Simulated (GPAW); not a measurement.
TiTe2:

```
Te Ti
1.0
     3.77700    0.00000    0.00000
    -1.88850    3.27098    0.00000
     0.00000    0.00000    6.49800
Te Ti
2 1
Direct
  0.33333 0.66667 0.73720
  0.66667 0.33333 0.26280
  0.00000 0.00000 0.00000
```

| Property | Result |
| --- | --- |
| Program | GPAW 26.7.0 |
| Task | relaxation of cell and atoms |
| Functional | PBEsol |
| Dispersion | D3(BJ) |
| Potentials or basis | PAW data sets generated in the run's folder for this functional |
| Cutoff | 600 eV |
| Basis | pw |
| k mesh | 7 × 7 × 4 |
| Occupations | fermi-dirac, width 0.05 eV |
| Spin | no spin polarisation |

At the start: pressure -5.5 GPa; volume 26.76 Å³/atom.

Question: How do energy, volume and symmetry change on relaxing?

Answer: Over 10 steps the energy falls by 58.9 meV/atom and the volume is 23.33 Å³/atom (-12.8 %); space group P-3m1 (No. 164, to 0.05 Å).

The path:
```tsv
step	energy change (eV)	largest force (eV/Å)	pressure (GPa)	volume (Å³)
1	0.0000	0.1363	-5.50	80.28
2	-0.0326	0.0091	-4.72	79.23
3	-0.1093	0.6716	0.10	73.75
4	-0.1195	0.6067	-0.04	73.55
5	-0.1702	0.0603	0.33	69.42
6	-0.1734	0.0267	-0.08	70.28
7	-0.1737	0.0160	-0.05	70.20
8	-0.1754	0.0326	0.08	69.82
9	-0.1763	0.0286	0.07	69.84
10	-0.1767	0.0064	0.01	70.00
```

Final structure:
```xyz
3
Lattice="3.6191 0.0000 0.0000 -1.8096 3.1343 0.0000 0.0000 0.0000 6.1708" Properties=species:S:1:pos:R:3 pbc="T T T"
Te    0.0000    2.0895    4.4476
Te    1.8096    1.0448    1.7232
Ti    0.0000    0.0000    0.0000
```

Caveat: the real-space grid changes only in steps as the cell moves.

Run time: the PBEsol+D3(BJ) cell relaxation behind this (3 atoms in its input) took 5.3 min on one thread of Intel Xeon Platinum 8488C (Sapphire Rapids). The host was shared with other jobs.
